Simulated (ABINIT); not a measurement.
Input of an ABINIT 10.8.3 (patched build) run:

Contents of run.abi:

```
# Datasets: one volume each
ndtset 7
getwfk -1
scalecart1 3*0.9795861087
scalecart2 3*0.9864848297
scalecart3 3*0.9932883884
scalecart4 3*1.0000000000
scalecart5 3*1.0066227096
scalecart6 3*1.0131594038
scalecart7 3*1.0196128224

# Pseudopotentials
pp_dirpath "./"
pseudos "Te.GGA_PBE-JTH.xml, Sn.GGA_PBE-JTH.xml"

# Structure
acell 3.9047 3.9047 3.9047 Angstrom
rprim
     1.0000000000     0.0000000000     0.0000000000
     0.0000000000     1.0000000000     0.0000000000
     0.0000000000     0.0000000000     1.0000000000
ntypat 2
znucl 52 50
natom 2
typat 1 2
xred
     0.5000000000     0.5000000000     0.5000000000
     0.0000000000     0.0000000000     0.0000000000

# Plane-wave basis
ecut 26.0
pawecutdg 48.0

# k points
kptopt 1
ngkpt 7 7 7
nshiftk 1
shiftk 0.0 0.0 0.0

# Exchange and correlation
ixc 7

# Bands and occupations
nband 14
occopt 3
tsmear 0.00183747

# SCF cycle
nstep 100
tolvrs 1.0e-9

# Output
iomode 3
prtwf 1
prtden 0
prteig 0
prtebands 0
enunit 2
```

Potentials or basis: JTH PAW PBE v2.0.

Launch:

```bash
$ abinit run.abi > log 2>&1
```

(1) What does it give for the equilibrium volume?

(2) Predict the bulk modulus.

Results:

(1) 26.58 Å³/atom (rough: see the caveat).

(2) 60 GPa (rough).

Caveat: pressures at fixed basis lie under the slope of the energies; the minimum lies near or beyond the end of the volumes run; the PAW data sets were made with another functional, which shifts forces and pressure a little.

Time and hardware: the LDA equation of state behind this (2 atoms in its input) took 1.9 min of wall time on one thread of Arm Neoverse V2. The host was shared, so the time is rough.
